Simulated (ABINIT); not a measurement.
The system is TlBi2.

```
CELL_PARAMETERS angstrom
5.70866 0.00000 0.00000
-2.85433 4.94385 0.00000
0.00000 0.00000 3.39376
ATOMIC_POSITIONS crystal
Bi 0.33333 0.66667 0.50000
Bi 0.66667 0.33333 0.50000
Tl 0.00000 0.00000 0.00000
```

The cell is a database's computed one.

* Program: ABINIT 10.8.3 (patched build)
* Task: relaxation of cell and atoms
* Functional: PBEsol
* Potentials or basis: PseudoDojo NC SR PBEsol v0.4.1 standard
* Cutoff: 898 eV
* k mesh: 4 × 4 × 6
* Occupations: fermi-dirac, width 0.05 eV
* Spin: no spin polarisation

At the start: pressure -1.5 GPa; volume 31.93 Å³/atom.

Problem. Where does the relaxation end?

Solution. Over 10 steps the energy falls by 5.7 meV/atom and the volume is 30.88 Å³/atom (-3.3 %); space group P6/mmm (No. 191, to 0.05 Å).

Step by step:
| step | energy change (eV) | largest force (eV/Å) | pressure (GPa) | volume (Å³) |
| --- | --- | --- | --- | --- |
| 1 | 0.0000 | 0.0000 | -1.45 | 95.78 |
| 2 | -0.0037 | 0.0000 | -1.28 | 95.36 |
| 3 | -0.0158 | 0.0000 | 0.13 | 92.35 |
| 4 | -0.0160 | 0.0000 | 0.04 | 92.52 |
| 5 | -0.0161 | 0.0000 | -0.03 | 92.66 |
| 6 | -0.0166 | 0.0000 | -0.13 | 92.87 |
| 7 | -0.0169 | 0.0000 | -0.13 | 92.89 |
| 8 | -0.0170 | 0.0000 | -0.06 | 92.75 |
| 9 | -0.0170 | 0.0000 | -0.01 | 92.66 |
| 10 | -0.0170 | 0.0000 | 0.00 | 92.64 |

Final structure:
```
Bi Tl
1.0
     5.61288    0.00000    0.00000
    -2.80644    4.86090    0.00000
     0.00000    0.00000    3.39562
Bi Tl
2 1
Direct
  0.33333 0.66667 0.50000
  0.66667 0.33333 0.50000
  0.00000 0.00000 0.00000
```

The PBEsol cell relaxation behind this (3 atoms in its input) took 3.8 min on 4 MPI ranks of Arm Neoverse V2. Launch command: `mpirun --bind-to none -np 4 abinit run.abi > log 2>&1`. The host was shared with other jobs, which can slow a run.
